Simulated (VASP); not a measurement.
The system is BPO4.

```xyz
6
Lattice="-2.1660 2.1660 3.3200 2.1660 -2.1660 3.3200 2.1660 2.1660 -3.3200" Properties=species:S:1:pos:R:3 pbc="T T T"
P     0.0000    0.0000    0.0000
O     3.2057    0.5978   -0.8698
O     1.5682    1.0397    4.1898
O    -1.0397    1.5682    2.4502
O     0.5978    1.1263    0.8698
B     0.0000    2.1660    1.6600
```

* Program: VASP 6.6.1
* Task: relaxation of cell and atoms
* Functional: BLYP
* Dispersion: D3
* Potentials or basis: VASP PAW PBE potentials, release 64 (P, O, B)
* Cutoff: 600 eV
* k mesh: 9 × 9 × 9
* Occupations: fermi-dirac, width 0.05 eV
* Spin: no spin polarisation

At the start: pressure 6.6 GPa; volume 10.38 Å³/atom.

Q: Where does the relaxation end?

A: Over 15 steps the energy falls by 19.0 meV/atom and the volume is 10.67 Å³/atom (+2.7 %); space group I-4 (No. 82, to 0.05 Å).

The path:
| step | energy change (eV) | largest force (eV/Å) | pressure (GPa) | volume (Å³) |
| --- | --- | --- | --- | --- |
| 1 | 0.0000 | 1.4909 | 6.64 | 62.30 |
| 2 | 0.1726 | 2.6179 | -3.80 | 66.27 |
| 3 | -0.1036 | 0.3584 | 1.86 | 63.72 |
| 4 | -0.1037 | 0.3374 | 1.92 | 63.69 |
| 5 | -0.0989 | 0.4296 | -3.25 | 64.94 |
| 6 | -0.1104 | 0.1281 | -0.39 | 64.22 |
| 7 | -0.1128 | 0.0637 | -0.20 | 64.17 |
| 8 | -0.1136 | 0.0173 | -0.01 | 64.11 |
| 9 | -0.1137 | 0.0274 | -0.01 | 64.10 |
| 10 | -0.1137 | 0.0319 | -0.02 | 64.10 |
| 11 | -0.1137 | 0.0280 | -0.03 | 64.09 |
| 12 | -0.1138 | 0.0166 | -0.08 | 64.08 |
| 13 | -0.1138 | 0.0066 | -0.19 | 64.05 |
| 14 | -0.1138 | 0.0016 | -0.17 | 64.05 |
| 15 | -0.1139 | 0.0075 | -0.06 | 64.00 |

Final structure:
```
CELL_PARAMETERS angstrom
-2.17920 2.17920 3.36943
2.17920 -2.17920 3.36943
2.17920 2.17920 -3.36943
ATOMIC_POSITIONS crystal
P 0.00000 0.00000 0.00000
O 0.01445 0.61436 0.88263
O 0.86818 0.98555 0.59991
O 0.73173 0.13182 0.11737
O 0.38564 0.26827 0.40009
B 0.75000 0.25000 0.50000
```

Caveat: the PAW data sets were made with another functional, which shifts forces and pressure a little.

The BLYP+D3 cell relaxation behind this (6 atoms in its input) needed 15 min (wall time) on one MPI rank of Intel Xeon Platinum 8259CL (Skylake/Cascade Lake). The command was `mpirun -np 1 vasp_std > vasp.out`. The host was shared with other jobs, which can slow a run.
